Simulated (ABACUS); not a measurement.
TiS2: equation of state with PBE

Crystal: TiS2.

```xyz
3
Lattice="3.4120 0.0000 0.0000 -1.7060 2.9549 0.0000 0.0000 0.0000 5.6950" Properties=species:S:1:pos:R:3 pbc="T T T"
Ti    0.0000    0.0000    0.0000
S     1.7060    0.9850    4.2713
S     0.0000    1.9699    1.4238
```

```yaml
Program: ABACUS 3.10.1
Task: equation of state
Functional: PBE
Potentials_or_basis: PseudoDojo NC SR 0.4.1 PBE standard
Cutoff: 1361 eV
Density_cutoff: 5442 eV
Basis: DZP LCAO (the cutoffs set its grid)
k_mesh: 9 × 9 × 5
Occupations: fermi-dirac, width 0.05 eV
Spin: no spin polarisation
```

```json
{
 "Equilibrium volume": "19.43 Å³/atom",
 "Bulk modulus at fixed shape and positions": "96 GPa",
 "Pressure derivative of the bulk modulus": "3.9"
}
```

Energy against volume, from the lowest point:
| volume (Å³/atom) | energy (meV/atom) |
| --- | --- |
| 17.991 | 35.92 |
| 18.374 | 18.63 |
| 18.756 | 7.24 |
| 19.139 | 1.19 |
| 19.522 | 0.00 |
| 19.905 | 3.21 |
| 20.287 | 10.39 |

All runs of the series together: 35 s on 4 threads of INTEL(R) XEON(R) PLATINUM 8581C CPU @ 2.30GHz (Emerald Rapids), on a shared host.

Caveat: the atomic orbitals were generated for these runs and aren't a published set; the cell was scaled at fixed shape and fractional positions, which overstates the stiffness of a crystal with free parameters, most of all of layers and chains; the basis of atomic orbitals isn't converged, which shifts pressures, moduli and gaps.
